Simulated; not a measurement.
Wanted: the native input for a run.

```yaml
Task: band structure
Functional: PBEsol
Potentials_or_basis: built-in PAW
Cutoff: "420 eV (not typed: the program's choice for these potentials)"
k_mesh: 10 × 10 × 10
Occupations: fermi-dirac, width 0.05 eV
Spin: no spin polarisation
Path: "[[\"G\", \"X\", \"Y\", \"S\", \"G\", \"Z\", \"S1\", \"N\", \"P\", \"Y1\", \"Z\"], [\"X\", \"P\"]]"
Points_for_each_segment_of_the_path: 14
```

CaC2:

```
CELL_PARAMETERS angstrom
-1.93430 1.93430 3.20211
1.93430 -1.93430 3.20211
1.93430 1.93430 -3.20211
ATOMIC_POSITIONS crystal
Ca 0.00000 0.00000 0.00000
C 0.40211 0.40211 0.00000
C 0.59789 0.59789 0.00000
```

The cell comes from a database or a generator and needn't be the stable form of this composition.

The input as run:

input.yaml

```yaml
crystal:
  lattice:
    - [-1.9342985994, 1.9342985994, 3.2021112425]
    - [1.9342985994, -1.9342985994, 3.2021112425]
    - [1.9342985994, 1.9342985994, -3.2021112425]
  atoms:
    - { symbol: Ca, position: [0.0, 0.0, 0.0] }
    - { symbol: C, position: [0.40210728, 0.40210728, 0.0] }
    - { symbol: C, position: [0.59789272, 0.59789272, 0.0] }
hamiltonian:
  xc: pbesol
  pseudopotentials: { kind: paw }
kpoints:
  mp_grid: { grid: [10, 10, 10] }
  band_path:
    path:
      - [[0.0, 0.0, 0.0], [0.5, -0.5, 0.0], [0.5, -0.5, 0.1824501431], [0.3412250715, -0.3412250715, 0.3412250715], [0.0, 0.0, 0.0], [0.5, 0.5, -0.5], [0.6587749285, 0.3412250715, -0.3412250715], [0.5, 0.0, 0.0], [0.75, -0.25, -0.25], [0.8175498569, 0.1824501431, -0.5], [0.5, 0.5, -0.5]]
      - [[0.5, -0.5, 0.0], [0.75, -0.25, -0.25]]
    npoints: 14
scf:
  occupations: { method: fermi_dirac, width: 0.05 }
  n_extra_bands: 7
output:
  forces: true
  stress: true
  eigenvalues: true
  fatbands: true
```

Potentials or basis: built-in PAW.

Run with:

```sh
$ dft run input.yaml --threads 2 --pin off --max-ram 5632MiB --backend cpu --events-out ev --progress --plain --runs-dir out
```

It gave:

* Pressure: -1.4 GPa
* Largest force: 0.587 eV/Å
* Band gap on the k mesh: 1.22 eV, indirect (least direct gap 2.27 eV)
* Band gap along the path: 1.21 eV, indirect (least direct gap 2.27 eV)

Caveat: the PAW data sets come from PBE, with cores solved anew for the run's functional, which leaves a small shift of forces and pressure.

Run time: 4.3 s on 2 threads of AMD EPYC 7R13 Processor (Zen 3), with other jobs on the host, peak memory 0.39 GiB.
